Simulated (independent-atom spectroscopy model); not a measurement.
## Simulated characterisation of Na₂H₄Pt

Density 4.311 g/cm³ (from a cell in the Crystallography Open Database); formula mass 245 g/mol; mass fractions Na 18.8 %, H 1.6 %, Pt 79.6 %.

**X-ray fluorescence.** Calculated with the Sherman equation for a thick sample under monochromatic light: primary fluorescence only, ideal detector. Only a fixed set of main lines is modelled (Kα, Kβ; from Sc Lℓ, Lη, Lα, Lβ1-4,6,15, Lγ1-3; from Gd Mα and Mβ, which are rough), and Siegbahn partners within 80 eV are merged at their weighted mean. Lines under 1 keV or 0.3 % are left out.

Conditions: 40 keV photons, incidence 30°, take-off 60° from the surface.

```
energy (keV)  assignment  relative intensity  depth (μm)
       2.050    Pt Mα1,2                 1.9         1.8
       2.127       Pt Mβ                0.96         1.8
       8.266       Pt Lℓ                 4.1          12
       9.362      Pt Lα2                11.1          16
       9.443      Pt Lα1               100.0          16
       9.975       Pt Lη                 1.9          18
      10.840      Pt Lβ6                 1.8          22
      10.854      Pt Lβ4                14.6          22
      11.071      Pt Lβ1                88.6          23
      11.235      Pt Lβ3                18.5          23
      11.248   Pt Lβ2,15                29.7          23
      12.942      Pt Lγ1                11.6          15
      13.273      Pt Lγ2                 2.7          16
      13.361      Pt Lγ3                 2.6          12
```

The depth is the 1/e sampling depth of each line in this geometry.

**Photoelectron survey.** Peak areas are calculated for a homogeneous solid (computed cross sections, dipole angular factors, TPP-2M paths, tabulated binding energies of the elements, no chemical shifts). The TPP-2M gap parameter is set to 0, which shortens the paths if the solid is an insulator. Listed are full shells bound by more than 14 eV, with kinetic energy above 150 eV and area above 1 % of the strongest (a doublet is listed only if both partners pass the cuts on binding and kinetic energy, and then whole if its stronger partner passes 1 %); Auger lines and the 2s levels of N, O and F are left out, and shallow levels are bands in real solids.

Conditions: photon energy 1486.7 eV, 90° between source and analyser.

| binding energy (eV) | assignment | relative intensity |
| --- | --- | --- |
| 30.5 | Na 2p | 3.7 |
| 51.7 | Pt 5p3/2 | 11.4 |
| 63.5 | Na 2s | 10.0 |
| 65.3 | Pt 5p1/2 | 4.9 |
| 71.2 | Pt 4f7/2 | 84.4 |
| 74.5 | Pt 4f5/2 | 66.3 |
| 101.7 | Pt 5s | 5.2 |
| 314.6 | Pt 4d5/2 | 100.0 |
| 331.6 | Pt 4d3/2 | 66.7 |
| 519.4 | Pt 4p3/2 | 45.8 |
| 609.1 | Pt 4p1/2 | 15.8 |
| 725.4 | Pt 4s | 13.8 |
| 1070.8 | Na 1s | 81.7 |

**Photon attenuation.** Calculated by the mixture rule from the Elam, Ravel and Sieber tables (narrow beam).

```csv
hν (keV),μ/ρ (cm²/g),half-value layer (mm),photo (%),coherent (%),incoherent (%)
2.78,1996,0.000806,99.6,0.4,0.0
3.35,1404,0.00115,99.4,0.6,0.0
8.048,161.3,0.00997,97.1,2.9,0.0
10,93.05,0.0173,95.8,4.1,0.1
30,21.17,0.0760,94.6,4.9,0.5
50,5.593,0.287,89.2,8.8,2.0
80,6.988,0.230,95.1,3.3,1.6
491,0.1406,11.4,41.7,6.2,52.1
511,0.1335,12.0,40.0,6.1,54.0
661.7,0.09903,16.2,29.7,5.0,65.4
```

**X-ray optical constants.** With n = 1 − δ + iβ, δ and β are computed by summing Henke factors over the formula unit; they are rough near edges. The attenuation length counts photoabsorption alone, and no critical angle is given where β exceeds 0.3 δ.

```tsv
hν (eV)	δ	β	attenuation length (μm)	critical angle (°)
91.84	2.923e-02	2.243e-02	0.0479	–
196	6.334e-03	3.818e-03	0.132	–
290	3.349e-03	2.266e-03	0.150	–
735	8.794e-04	3.973e-04	0.338	–
929.7	5.874e-04	2.071e-04	0.512	–
1580	2.250e-04	5.497e-05	1.14	1.22
2293.2	1.005e-04	5.419e-05	0.794	–
2984.3	7.394e-05	2.491e-05	1.33	–
8047.8	1.128e-05	8.438e-07	14.5	0.272
17479.3	2.453e-06	1.995e-07	28.3	0.127
```

The total electron density is 1.10 per Å³.
